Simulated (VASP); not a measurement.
# BaO: equation of state with PBE

The system is BaO.

```
Ba O
1.0
     3.81863    0.00000    0.00000
    -1.90932    3.30703    0.00000
     0.00000    0.00000    6.65420
Ba O
2 2
Direct
  0.66667 0.33333 0.75000
  0.33333 0.66667 0.25000
  0.00000 0.00000 0.00000
  0.00000 0.00000 0.50000
```

The cell comes from a database or a generator and needn't be the stable form of this composition.

```yaml
Program: VASP 6.6.1
Task: equation of state
Functional: PBE
Potentials_or_basis: VASP PAW PBE potentials, release 64 (Ba_sv, O)
Cutoff: 520 eV
k_mesh: 8 × 8 × 4
Occupations: fermi-dirac, width 0.05 eV
Spin: no spin polarisation
Further_INCAR_settings: ALGO = Normal; EDIFF = 1e-07; NBANDS = 24
```

The equilibrium volume is 21.45 Å³/atom, the bulk modulus at fixed shape and positions is 67 GPa and the pressure derivative of the bulk modulus is 4.5.

Energy against volume, from the lowest point:
```csv
volume (Å³/atom),energy (meV/atom)
19.747,32.50
20.168,17.72
20.588,7.70
21.008,1.93
21.428,0.00
21.848,1.50
22.268,6.09
```

All runs of the series together: 12 min on 1 thread of AMD EPYC 7R43 64-Core Processor (Zen 3) (shared host).

Caveat: the cell was scaled at fixed shape and fractional positions, which overstates the stiffness of a crystal with free parameters, most of all of layers and chains. Spin-orbit coupling is left out, which matters for the levels of Ba.
